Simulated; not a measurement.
TiPt, space group Pm-3m, relaxations under a series of pressures

Program: the DFT code, driven from Python.

The script reads `POSCAR`:
```text
TiPt
1.0
   3.19200000    0.00000000    0.00000000
   0.00000000    3.19200000    0.00000000
   0.00000000    0.00000000    3.19200000
Ti Pt
1 1
Direct
   0.50000000    0.50000000    0.50000000
   0.00000000    0.00000000    0.00000000
```

Interactive session:
```pycon
>>> from dataclasses import dataclass
>>> import warnings
>>> import dft as az
>>> from ase.io import read
>>> import numpy as np
>>> @dataclass(frozen=True)
... class Settings:
...     xc: str = 'PBEsol'
...     cutoff: int = 450
...     occupations: str = 'fermi_dirac'
...     sigma: float = 0.05
...
>>> settings = Settings()
>>> def edges_and_angles(cell):
...     cell = np.asarray(cell)
...     a, b, c = np.linalg.norm(cell, axis=1)
...     cosines = cell[1] @ cell[2] / (b * c), cell[0] @ cell[2] / (a * c), cell[0] @ cell[1] / (a * b)
...     return (a, b, c, *np.degrees(np.arccos(cosines)))
...
>>> warnings.simplefilter('ignore', az.DeckWarning)
>>> atoms = read('POSCAR', format='vasp')
>>> structure = az.Crystal.from_ase(atoms)
>>> len(structure.resolved().sites)
2
>>> calc = (
...     structure.calculation()
...     .functional(settings.xc)
...     .basis(settings.cutoff)
...     .kpoints(8)
...     .occupations(settings.occupations, width=settings.sigma)  # smearing steadies the SCF of a metal
... )
>>> # H = F + PV, with 1 GPa A^3 = 1/160.21766 eV
>>> rows = []
>>> for pressure in [-2, 0, 2, 5, 10]:
...     outcome = calc.relax(cell=True, pressure=pressure).run()
...     cell = outcome.lattice.cell_ang
...     n_atoms = len(outcome.lattice.sites)
...     volume = abs(np.linalg.det(cell)) / n_atoms
...     enthalpy = outcome.report['free_energy_ev'] / n_atoms + pressure * volume / 160.21766
...     rows.append((pressure, volume, enthalpy, *edges_and_angles(cell)))
...     print(f'{pressure} GPa done: {volume:.4f} A^3/atom')
...
-2 GPa done: 15.6499 A^3/atom
0 GPa done: 15.4913 A^3/atom
2 GPa done: 15.3439 A^3/atom
5 GPa done: 15.1318 A^3/atom
10 GPa done: 14.8132 A^3/atom
>>> print(' P (GPa)  V (A^3/atom)  H (eV/atom)     a       b       c')
 P (GPa)  V (A^3/atom)  H (eV/atom)     a       b       c
>>> for row in rows:
...     print('{:8.1f} {:12.4f} {:14.5f} {:7.4f} {:7.4f} {:7.4f}'.format(*row[:6]))
...
    -2.0      15.6499    -7429.83872  3.1515  3.1515  3.1515
     0.0      15.4913    -7429.64436  3.1408  3.1408  3.1408
     2.0      15.3439    -7429.45192  3.1308  3.1308  3.1308
     5.0      15.1318    -7429.16663  3.1163  3.1163  3.1163
    10.0      14.8132    -7428.69947  3.0943  3.0943  3.0943
>>> p, v = np.array([row[0] for row in rows], float), np.array([row[1] for row in rows])
>>> print('mean bulk modulus between rows (GPa):', np.round(-np.diff(p) / np.diff(np.log(v)), 1))
mean bulk modulus between rows (GPa): [196.3 209.2 215.5 235. ]
```

The volume falls from 15.65 Å³ an atom at -2 GPa to 14.81 at 10 GPa, by 5.3 %. Between -2 and 0 GPa, -V dP/dV is about 196 GPa, a mean over that step.

Reading the output:
- Total energies depend on the potentials; only differences at equal settings carry meaning.
- At a fixed pressure a relaxation lowers the enthalpy F + PV, while F alone can rise.
- For a metal this k-point mesh is coarse: on a finer one energies can move by several to tens of meV an atom and pressures by half a GPa or more, differences at one mesh by less.
- This is a high-temperature or high-pressure form, not the ambient phase.
- Spin-orbit coupling, which matters for elements this heavy, is left out.
- The starting cell is as deposited in a crystallographic database; the results hold for this polymorph, which needn't be the stable one.
- Symmetry holds the cell in this phase, whether or not it is the stable one at each pressure.
- It ran for 32 s on 1 thread of AMD EPYC 7R13 Processor (Zen 3) (shared host), peak memory 0.49 GiB.

(Lines on the test bed's own set-up are left out of the output.)
